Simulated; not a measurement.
All numbers below come from DFT PBE, scalar-relativistic, plane waves, PAW. All cells share a 420 eV cutoff and Γ-centred k meshes spaced at most about 0.3 Å⁻¹ (about 0.25 or finer for metals, 2π included). No spin polarisation.

Each guess is relaxed in cell and atoms at zero pressure, on a coarse mesh first where it starts far from rest and then on a converged one. The steps can't lower the symmetry of the start, but it can rise. Energies are static (0 K, no zero-point motion).

This guess for GaMo3 isn't its lowest structure:

```
CELL_PARAMETERS angstrom
0.00000 3.31254 3.31254
3.31254 0.00000 3.31254
3.31254 3.31254 0.00000
ATOMIC_POSITIONS crystal
Ga 0.00000 0.00000 0.00000
Mo 0.25000 0.25000 0.25000
Mo 0.50000 0.50000 0.50000
Mo 0.75000 0.75000 0.75000
```

Question: What does it relax into?

Answer: Fm-3m at 18.2 Å³/atom → Fm-3m (BiF3 (D0_3) type) at 15.5 Å³/atom. Conventional cell: a = 6.285 Å. Ga is surrounded by 8 Mo at 2.72 Å and 6 Mo at 3.14 Å; around Mo on a site of symmetry -43m lie 4 Ga at 2.72 Å, 4 Mo at 2.72 Å and 6 Mo at 3.14 Å; around Mo on a site of symmetry m-3m lie 8 Mo at 2.72 Å and 6 Ga at 3.14 Å.

```xyz
4
Lattice="0.0000 3.1427 3.1427 3.1427 0.0000 3.1427 3.1427 3.1427 0.0000" Properties=species:S:1:pos:R:3 pbc="T T T"
Ga    0.0000    0.0000    0.0000
Mo    1.5713    1.5713    1.5713
Mo    4.7140    4.7140    4.7140
Mo    3.1427    3.1427    3.1427
```

Question: Compare it with the lowest GaMo3 structure at this level.

Answer: It lies 263 meV/atom above the lowest of the 6 forms computed, a structure that the Crystallography Open Database (COD) lists, of the A15 type. Space group Pm-3n (No. 223), cubic, a = 4.965 Å. Ga has 12 Mo at 2.78 Å; around Mo lie 2 Mo at 2.48 Å, 4 Ga at 2.78 Å and 8 Mo at 3.04 Å. That form has 15.3 Å³/atom and no gap on its mesh, nor has the guess's end. Counting all near atoms (those within 1.25 times the shortest distance at each site; a plus sign parts nearer from farther groups), the guess's end has Ga 8+6, Mo 8+6 and the lowest form has Ga 12, Mo 2+12.

Some candidate types were left out of the draw beforehand, so a known form may be missing.
